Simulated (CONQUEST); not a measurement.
# TeO2 (P1) in CONQUEST: convergence with scf tolerance

Aim: find how far scf tolerance must go before the results for TeO2 settle, at LDA. This setting moves, with any that are tied to it; all else stays.

All numbers are computed with CONQUEST 1.3; they aren't measurements. Logs are shortened: lines on timing, memory, paths and dates and some standing lists are left out, and cuts for length are marked.

## Step 1: The cell of the first run

The typed cell holds 12 atoms: a = 4.796 Å, b = 4.796 Å, c = 7.626 Å, α = 90.00°, β = 90.00°, γ = 90.00°.

The cell isn't the ideal one: atoms moved at random.

## Step 2: With scf tolerance 0.01

File Conquest_input:

```
IO.Title TeO2
IO.Coordinates coords.dat
IO.FractionalAtomicCoords T
IO.Iprint 2
IO.Iprint_init 1
General.NumberOfSpecies 2
General.PseudopotentialType hamann
AtomMove.TypeOfRun static
AtomMove.FullStress T
Grid.GridCutoff 150
DM.SolutionMethod diagon
Diag.MPMesh T
Diag.GammaCentred T
Diag.MPMeshX 4
Diag.MPMeshY 4
Diag.MPMeshZ 3
Diag.kT 0.00183747
minE.SCTolerance 0.01
SC.MaxIters 100
IO.AtomChargeOutput T
%block ChemicalSpeciesLabel
1 127.600 Te
2 16.000 O
%endblock
```

File coords.dat:

```
    9.0631264937     0.0000000000     0.0000000000
    0.0000000000     9.0631264937     0.0000000000
    0.0000000000     0.0000000000    14.4110514264
12
  0.4930550000   0.5225000000   0.2474850000 1 T T T
  0.9850100000   0.9784430000   0.5001720000 1 T T T
  0.5253330000   0.4765600000   0.7485320000 1 T T T
  0.0239810000   0.0165080000   0.9984060000 1 T T T
  0.1403090000   0.2658920000   0.1802830000 2 T T T
  0.7713560000   0.3571650000   0.9348870000 2 T T T
  0.8601980000   0.7295450000   0.6788010000 2 T T T
  0.2306270000   0.6355780000   0.4229270000 2 T T T
  0.3556700000   0.7680970000   0.0646030000 2 T T T
  0.7310210000   0.8523620000   0.3200370000 2 T T T
  0.6534900000   0.2394160000   0.5673430000 2 T T T
  0.2620670000   0.1410130000   0.8156670000 2 T T T
```

Potentials or basis: PseudoDojo NC LDA, SZP, grid cutoff 150 Ha.

The run is started by

```
$ OMP_NUM_THREADS=1 Conquest
```

It took 33 s on 1 thread of Intel Xeon Platinum 8488C (Sapphire Rapids), shared host; peak memory 1.2 GiB.

Results:

```yaml
Free_energy: -14982.8696 eV
Band_gap_on_the_k_mesh: 4.09 eV, indirect (least direct gap 4.13 eV)
Mulliken_charges: Te +2.42, +2.43, +2.40; O -1.23, -1.21, -1.22, -1.20 e
```

## Step 3: With scf tolerance 0.001

Conquest_input, as its differences from that of step 2:

```diff
@@ -17,3 +17,3 @@
 Diag.kT 0.00183747
-minE.SCTolerance 0.01
+minE.SCTolerance 0.001
 SC.MaxIters 100
```

coords.dat is that of step 2.

Potentials or basis: PseudoDojo NC LDA, SZP, grid cutoff 150 Ha.

The run is started by

```
$ OMP_NUM_THREADS=1 Conquest
```

Wall time 40 s (1 thread of Intel Xeon Platinum 8488C (Sapphire Rapids), shared host); peak memory 1.2 GiB.

What came out:

```yaml
Free_energy: -14965.7643 eV
Band_gap_on_the_k_mesh: 2.63 eV, indirect (least direct gap 2.71 eV)
Mulliken_charges: Te +1.15, +1.16; O -0.65, -0.60, -0.55, -0.59, -0.58, -0.54 e
```

## Step 4: With scf tolerance 0.0001

Conquest_input, as its differences from that of step 3:

```diff
@@ -17,3 +17,3 @@
 Diag.kT 0.00183747
-minE.SCTolerance 0.001
+minE.SCTolerance 0.0001
 SC.MaxIters 100
```

coords.dat is that of step 3.

The run is started by

```
$ OMP_NUM_THREADS=1 Conquest
```

Wall time 49 s (1 thread of Intel Xeon Platinum 8488C (Sapphire Rapids), shared host); peak memory 1.2 GiB.

The run converged. Its results:

| Quantity | Value |
| --- | --- |
| Free energy | -14965.5537 eV |
| Pressure | 6.8 GPa |
| Band gap on the k mesh | 2.41 eV, indirect (least direct gap 2.54 eV) |
| Mulliken charges | Te +1.10, +1.11, +1.12; O -0.54, -0.55, -0.56, -0.57 e |

## Step 5: With scf tolerance 1e-05

Conquest_input, as its differences from that of step 4:

```diff
@@ -17,3 +17,3 @@
 Diag.kT 0.00183747
-minE.SCTolerance 0.0001
+minE.SCTolerance 1e-05
 SC.MaxIters 100
```

coords.dat is that of step 4.

The run is started by

```
$ OMP_NUM_THREADS=1 Conquest
```

Run time: 58 s. Hardware: 1 thread of Intel Xeon Platinum 8488C (Sapphire Rapids), shared host; peak memory 1.2 GiB.

It converged, with:

```
Free energy            : -14965.5517 eV
Pressure               : 6.9 GPa
Largest force          : 1.997 eV/Å
Band gap on the k mesh : 2.41 eV, indirect (least direct gap 2.54 eV)
Mulliken charges       : Te +1.10, +1.11, +1.12; O -0.55, -0.56 e
```

## Step 6: With scf tolerance 1e-06

Conquest_input, as its differences from that of step 5:

```diff
@@ -17,3 +17,3 @@
 Diag.kT 0.00183747
-minE.SCTolerance 1e-05
+minE.SCTolerance 1e-06
 SC.MaxIters 100
```

coords.dat is that of step 5.

Potentials or basis: PseudoDojo NC LDA, SZP, grid cutoff 150 Ha.

The run is started by

```
$ OMP_NUM_THREADS=1 Conquest
```

It took 71 s on 1 thread of Intel Xeon Platinum 8488C (Sapphire Rapids), shared host; peak memory 1.2 GiB.

It converged, with:

```yaml
Free_energy: -14965.5517 eV
Pressure: 6.9 GPa
Largest_force: 1.993 eV/Å
Band_gap_on_the_k_mesh: 2.42 eV, indirect (least direct gap 2.54 eV)
Mulliken_charges: Te +1.10, +1.11, +1.12; O -0.55, -0.56 e
```

## Step 7: With scf tolerance 1e-07

Conquest_input, as its differences from that of step 6:

```diff
@@ -17,3 +17,3 @@
 Diag.kT 0.00183747
-minE.SCTolerance 1e-06
+minE.SCTolerance 1e-07
 SC.MaxIters 100
```

coords.dat is that of step 6.

The run is started by

```
$ OMP_NUM_THREADS=1 Conquest
```

Wall time 79 s (1 thread of Intel Xeon Platinum 8488C (Sapphire Rapids), shared host); peak memory 1.2 GiB.

It converged, with:

```
Free energy            : -14965.5517 eV
Pressure               : 6.9 GPa
Largest force          : 1.993 eV/Å
Band gap on the k mesh : 2.42 eV, indirect (least direct gap 2.54 eV)
Mulliken charges       : Te +1.10, +1.11, +1.12; O -0.55, -0.56 e
```

## Step 8: With scf tolerance 1e-08

Conquest_input, as its differences from that of step 7:

```diff
@@ -17,3 +17,3 @@
 Diag.kT 0.00183747
-minE.SCTolerance 1e-07
+minE.SCTolerance 1e-08
 SC.MaxIters 100
```

coords.dat is that of step 7.

The run is started by

```
$ OMP_NUM_THREADS=1 Conquest
```

Wall time 93 s (1 thread of Intel Xeon Platinum 8488C (Sapphire Rapids), shared host); peak memory 1.2 GiB.

Results (log left out):

```
Free energy            : -14965.5517 eV
Pressure               : 6.9 GPa
Largest force          : 1.993 eV/Å
Band gap on the k mesh : 2.42 eV, indirect (least direct gap 2.54 eV)
Mulliken charges       : Te +1.10, +1.11, +1.12; O -0.55, -0.56 e
```

## Step 9: With scf tolerance 1e-09

Conquest_input, as its differences from that of step 8:

```diff
@@ -17,3 +17,3 @@
 Diag.kT 0.00183747
-minE.SCTolerance 1e-08
+minE.SCTolerance 1e-09
 SC.MaxIters 100
```

coords.dat is that of step 8.

Potentials or basis: PseudoDojo NC LDA, SZP, grid cutoff 150 Ha.

The run is started by

```
$ OMP_NUM_THREADS=1 Conquest
```

Log:

```text
Simulation cell dimensions:     9.0631 a0 x     9.0631 a0 x    14.4111 a0

      Atomic coordinates (a0)
         Atom         X         Y         Z  Species
            1    4.4686    4.7355    3.5665        1
            2    8.9273    8.8678    7.2080        1
            3    4.7612    4.3191   10.7871        1
            4    0.2173    0.1496   14.3881        1
            5    1.2716    2.4098    2.5981        2
            6    6.9909    3.2370   13.4727        2
            7    7.7961    6.6120    9.7822        2
            8    2.0902    5.7603    6.0948        2
            9    3.2235    6.9614    0.9310        2
           10    6.6253    7.7251    4.6121        2
           11    5.9227    2.1699    8.1760        2
           12    2.3751    1.2780   11.7546        2

         Monkhorst-Pack mesh:   4 x   4 x   3 gamma-centred
        This calculation includes non-local pseudopotentials,
         with a maximum core radius of      6.86982683

    Job title: TeO2
    Job to be run: static calculation

[... 5 lines left out ...]
      Using Fermi-Dirac smearing

    Integration grid size:     60 x   60 x   80

    Integration grid spacing:  0.151 a0 x 0.151 a0 x 0.180 a0

    Number of species:  2
    --------------------------------------------------------
    |   #  mass (au)  Charge (e)  SF Rad (a0)  NSF  Label  |
    --------------------------------------------------------
    |   1    127.600      16.000        7.206   14  Te     |
    |   2     16.000       6.000        5.044    9  O      |
    --------------------------------------------------------
          SCF tolerance:                 0.00000000
          SCF iterations:               100

    LibXC version:  6. 2. 2
    Using the LDA functional Slater exchange
    Using the LDA functional Perdew & Wang

           radial cut-off to be used is taken to be max PAO cut-off radius for this species:    6.869827

           greatest ang. mom. for making density from PAOs:  2

           radial cut-off to be used is taken to be max PAO cut-off radius for this species:    4.856058

           greatest ang. mom. for making density from PAOs:  2
    Minimum blocs/proc is     4500. Maximum blocs/proc is     4500
    set_atom_dens: In set_atomic_density, electrons :     112.000000000000
 matrix_size & matrix_size_padH =          128         128

    Screened ion int: energy:    -418.569602395086 Ha

    new_SC_potl: Starting.  Tolerance:  0.10000E-08

    PulayMixSC: Starting Pulay mixing, A_up =  0.500 A_dn =  0.500
    PulayMixSC: Spin non-polarised calculation.
          Harris-Foulkes Energy            :      -550.610301041133766 Ha
          (TS=0 as O(N) or entropic contribution is negligible)
          DFT Total Energy                 :      -549.088728668157501 Ha
          Total number of electrons        :       112.000000000001251
    PulayMixSC: Pulay iteration     1 residual:              0.51903E-02
          Harris-Foulkes Energy            :      -550.066117588471798 Ha
          (TS=0 as O(N) or entropic contribution is negligible)
          DFT Total Energy                 :      -549.808099635596363 Ha
          Total number of electrons        :       112.000025670790393
    PulayMixSC: Pulay iteration     2 residual:              0.26405E-02
          Harris-Foulkes Energy            :      -549.981693296213962 Ha
          (TS=0 as O(N) or entropic contribution is negligible)
          DFT Total Energy                 :      -549.967348484442482 Ha
          Total number of electrons        :       112.000043558940277
    PulayMixSC: Pulay iteration     3 residual:              0.74182E-03
          Harris-Foulkes Energy            :      -549.983405019470865 Ha
          (TS=0 as O(N) or entropic contribution is negligible)
          DFT Total Energy                 :      -549.934918912245848 Ha
          Total number of electrons        :       112.000062335209520
    PulayMixSC: Pulay iteration     4 residual:              0.76494E-03
          Harris-Foulkes Energy            :      -549.974251504020231 Ha
          (TS=0 as O(N) or entropic contribution is negligible)
          DFT Total Energy                 :      -549.972986343005687 Ha
          Total number of electrons        :       112.000066956852052
    PulayMixSC: Pulay iteration     5 residual:              0.15042E-03
          Harris-Foulkes Energy            :      -549.973955654277006 Ha
          (TS=0 as O(N) or entropic contribution is negligible)
          DFT Total Energy                 :      -549.973617589409059 Ha
          Total number of electrons        :       112.000067821917867
    PulayMixSC: Pulay iteration     6 residual:              0.69491E-04
[... 46 lines left out ...]
          (TS=0 as O(N) or entropic contribution is negligible)
          DFT Total Energy                 :      -549.973881872431321 Ha
          Total number of electrons        :       112.000068814484663
    PulayMixSC: Pulay iteration    16 residual:              0.17132E-07
          Harris-Foulkes Energy            :      -549.973881872452012 Ha
          (TS=0 as O(N) or entropic contribution is negligible)
          DFT Total Energy                 :      -549.973881872450534 Ha
          Total number of electrons        :       112.000068814456597
    PulayMixSC: Pulay iteration    17 residual:              0.51872E-08
          Harris-Foulkes Energy            :      -549.973881872451784 Ha
          (TS=0 as O(N) or entropic contribution is negligible)
          DFT Total Energy                 :      -549.973881872448601 Ha
          Total number of electrons        :       112.000068814433959
    PulayMixSC: Pulay iteration    18 residual:              0.23533E-08
          Harris-Foulkes Energy            :      -549.973881872451443 Ha
          (TS=0 as O(N) or entropic contribution is negligible)
          DFT Total Energy                 :      -549.973881872455991 Ha
          Total number of electrons        :       112.000068814425006
    PulayMixSC: Pulay iteration    19 residual:              0.10560E-08
          Harris-Foulkes Energy            :      -549.973881872451443 Ha
          (TS=0 as O(N) or entropic contribution is negligible)
          DFT Total Energy                 :      -549.973881872449397 Ha
          Total number of electrons        :       112.000068814423429
    PulayMixSC: Pulay iteration    20 residual:              0.70931E-09
    PulayMixSC: Reached SCF tolerance of  0.70931E-09 after     20 iterations
      | Number of electrons      =       112.000069
      |* band energy as 2Tr[K.H] =       -99.795956872684812 Ha
      |  screened ion-ion energy =      -418.569602395085553 Ha
      |  Ha correction           =         1.087932648925119 Ha
      |  XC correction           =       -32.696255232889818 Ha
      |* Harris-Foulkes energy   =      -549.973881872451443 Ha
      |* DFT total energy        =      -549.973881872449397 Ha
      |  estimated accuracy      =        -0.000000000002046 Ha

    force: Forces on atoms (Ha/a0)
    force:  Atom   X              Y              Z
    force:     1   0.0045939334  -0.0287035538  -0.0087559573
    force:     2   0.0267220900   0.0172326723  -0.0078115668
    force:     3  -0.0251875233   0.0255027928   0.0147618896
    force:     4  -0.0293675994  -0.0219005110   0.0097850152
    force:     5  -0.0065336193   0.0035293109   0.0265426904
    force:     6  -0.0079049211   0.0173380392   0.0168548809
    force:     7   0.0131358330  -0.0004000487   0.0272608029
    force:     8  -0.0045784920  -0.0089219335   0.0296059495
    force:     9   0.0232086920  -0.0088809718  -0.0190671557
    force:    10   0.0043903406   0.0227047370  -0.0204442559
    force:    11  -0.0098809704  -0.0109178872  -0.0324816836
    force:    12   0.0112858138  -0.0063646831  -0.0359914424

    force: Maximum force :        0.03599144(Ha/a0) on atom        12 in z direction
    force: Force Residual:        0.03279104 Ha/a0
    force: Total stress:         -6.63184162     0.04107722     0.94260682 GPa
                             0.04107722    -7.32514973    -0.42141764
                             0.94260682    -0.42141764    -6.82601076
    force: Average pressure:      6.92766737 GPa

    force: Finished force
    get_E_and_F: Change in energy during last step of electronic optimisation:  0.00000E+00

    BIBLIOGRAPHY: Please consider citing the following references in the conquest.bib file

    CONQUEST:         Bowler2002pt, Miyazaki2004, Nakata2020
    Basis:            Bowler2019
    DM:               Bowler:2006xr
    Pseudopotentials: Hamann2013, Bowler2019
    XC references from LibXC:
      P. A. M. Dirac.,  Math. Proc. Cambridge Philos. Soc. 26, 376 (1930)
```

It took 1.8 min on 1 thread of Intel Xeon Platinum 8488C (Sapphire Rapids), shared host; peak memory 1.2 GiB.

Results:

- Free energy: -14965.5517 eV
- Pressure: 6.9 GPa
- Largest force: 1.993 eV/Å
- Band gap on the k mesh: 2.42 eV, indirect (least direct gap 2.54 eV)
- Mulliken charges: Te +1.10, +1.11, +1.12; O -0.55, -0.56 e

## Step 10: The series at a glance

```tsv
scf tolerance	energy less the tightest run, at zero smearing (meV/atom)	gap on the mesh (eV)	SCF cycles	CPU time (s)	peak memory (GiB)
0.01	-1443.15	4.091	1	33	1.2
0.001	-17.71	2.626	3	40	1.2
0.0001	-0.17	2.410	6	49	1.2
1e-05	0.00	2.414	8	58	1.2
1e-06	0.00	2.416	11	71	1.2
1e-07	0.00	2.416	14	79	1.2
1e-08	0.00	2.416	17	93	1.2
1e-09	0.00	2.416	20	110	1.2
```

Against the tightest run, the energy stays within 1 meV/atom from 0.0001 on; the gap on the mesh stays within 0.01 eV from 0.0001 on. The tightest run that finished is the yardstick and may itself not be fully converged.

Caveats: the atomic basis is small; spin-orbit coupling is left out, which moves the levels of the heavy elements; an odd mesh through Γ misses points on the zone boundary, where band edges often lie; the basis of atomic orbitals isn't converged, which shifts pressures, moduli and gaps.
